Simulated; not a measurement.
## BPO4 (I-4)

Computed with DFT PBE, scalar-relativistic, plane waves, PAW.

Cutoff 420 eV; k points 8×8×8 on the computed 6-atom cell (Γ-centred); Gaussian smearing, width 0.02 eV; no spin polarisation.

The structure is relaxed at this level of theory with its symmetry kept. Whether it is the stable form of this composition wasn't checked.

Symmetry: I-4, No. 82, tetragonal system. Conventional cell: a = 4.437 Å, b = 4.437 Å, c = 6.708 Å, α = 90.00°, β = 90.00°, γ = 90.00°. B (site symmetry -4) has 4 O at 1.47 Å as nearest neighbours. Around P (site symmetry -4) lie 4 O at 1.55 Å. O (site symmetry 1) is surrounded by 1 B at 1.47 Å and 1 P at 1.55 Å.

```
Volume per atom                                                                                                                             : 11.01 Å³
Formation energy from the elements' standard states (uncorrected)                                                                           : -2.282 eV/atom
Kohn–Sham band gap                                                                                                                          : 7.26 eV, indirect from M to Γ
Löwdin character of the top 1 eV of the valence band                                                                                        : O 2p 96 %
Löwdin character of the lowest 1 eV of the conduction band                                                                                  : P 3s 28 %, O 2s 21 %, B 2s 14 %, B 2p 9 %, O 2p 9 %, unprojected 14 %
Electron masses at the edge by Cartesian direction of the standard setting (m_e; degenerate bands sorted by energy; no spin-orbit coupling) : x: 0.58; y: 0.58; z: 0.58
Hole masses at the edge by Cartesian direction of the standard setting (m_e; degenerate bands sorted by energy; no spin-orbit coupling)     : x: 5.5, 2.4; y: 5.5, 2.4; z: 6.5, 6.5
Bulk modulus                                                                                                                                : 56 GPa
Its pressure derivative                                                                                                                     : 2.8
Electronic dielectric constant xx, yy, zz of the standard setting (independent particles)                                                   : 2.8, 2.8, 2.7
Bader charges (e)                                                                                                                           : B (1 in the cell) 2.40, P (1 in the cell) 3.80, O (4 in the cell) -1.55
```

Cost: 15 of the runs behind this (inputs of 2 to 12 atoms) took 0.82 s to 5.8 min of wall time each (median 89 s), on 1 to 8 threads of Arm Neoverse V1 (where recorded). Among them: PBE cell relaxation, 62 s on one thread; PBE fixed-volume relaxation (7 runs), 87 s to 2.1 min each on one thread; PBE single point, 2.1 min on one thread. Launch command of the longest: `dft run input.yaml --threads 1 --pin off --max-ram 2560MiB --backend cpu --events-out ev --progress --plain --runs-dir out`. Each time covers all that its run computed. Some hosts were shared, so the times are rough. The program was a development build.
